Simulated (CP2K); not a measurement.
Runs of CP2K 2026.2 on W2C. Symmetry: P-3m1, No. 164, trigonal system. Conventional cell: a = 3.070 Å, b = 3.070 Å, c = 4.678 Å, α = 90.00°, β = 90.00°, γ = 120.00°. W (site symmetry 3m) is surrounded by 3 C at 2.13 Å. Around C (site symmetry -3m) lie 6 W at 2.13 Å. The cell comes from a database or a generator and needn't be the stable form of this composition.

| level | potentials or basis | NGRIDS | points a segment of the path (NPOINTS) | bands added on the path | CUTOFF of the grids | gap on the mesh (eV) | pressure (GPa) | largest force (eV/Å) |
| --- | --- | --- | --- | --- | --- | --- | --- | --- |
| PBEsol | POTENTIAL_UZH W GTH-PBE-q14, C GTH-PBE-q4; TZVP-MOLOPT-PBE-GTH basis | 5 | 10 | 6 | 450 Ry | none | -10.4 | (b) |
| LDA | GTH_POTENTIALS W GTH-PADE-q14, C GTH-PADE-q4; TZVP-MOLOPT-PBE-GTH basis | 4 | 10 | 2 | 450 Ry | none | -92.1 | 1.45 |
| r2SCAN | POTENTIAL_UZH W GTH-SCAN-q14, C GTH-SCAN-q4; TZVP-MOLOPT-SCAN-GTH basis | 5 | 8 | 2 | 675 Ry | none | -10.0 | 0.07 |
| RPBE | POTENTIAL_UZH W GTH-PBE-q14, C GTH-PBE-q4; TZVP-MOLOPT-PBE-GTH basis | 5 | 8 | 2 | 450 Ry | none | -1.6 | 0.01 |
| revPBE | POTENTIAL_UZH W GTH-PBE-q14, C GTH-PBE-q4; TZVP-MOLOPT-PBE-GTH basis | 5 | 6 | 6 | 450 Ry | none | -2.3 | 0.01 |
| BLYP | GTH_POTENTIALS W GTH-BLYP-q14, C GTH-BLYP-q4; TZVP-MOLOPT-PBE-GTH basis | 4 | 10 | 4 | 450 Ry | none | -2.9 | (a) |

Alike in all rows: task band structure; no spin polarisation; cell as given; k mesh 10 × 10 × 6; smearing fermi-dirac 0.05 eV.

Problem. Estimate the missing entries.

Solution. (a) 0.45; (b) 0.12.

Caveats: spin-orbit coupling is left out, which moves the levels of the heavy elements; the basis of atomic orbitals isn't converged, which shifts pressures, moduli and gaps; the potentials were made for another functional, which shifts forces and pressure (some runs); the pressure on the cell as given is tens of GPa (some runs); forces of over 1 eV/Å show positions far from the minimum, so gaps and moduli don't describe the material at rest (some runs).

A k mesh can miss the band edges, and the runs leave out spin-orbit coupling on W.

A gap of «none» marks a metal or a gap under the smearing width.

Runs at the PBE level aren't shown here.

Wall-clock times with 3 atoms in the input: revPBE band structure, 2.2 min; RPBE band structure, 2.2 min; LDA band structure, 2.5 min; BLYP band structure, 2.8 min; PBEsol band structure, 4.2 min; r2SCAN band structure, 8.8 min. They ran on one thread of Arm Neoverse V1. Launch command: `OMP_NUM_THREADS=1 cp2k.psmp -i w2c_bands.inp -o w2c_bands.out`. This isn't a like-for-like benchmark. The hosts were shared, so the times are rough.
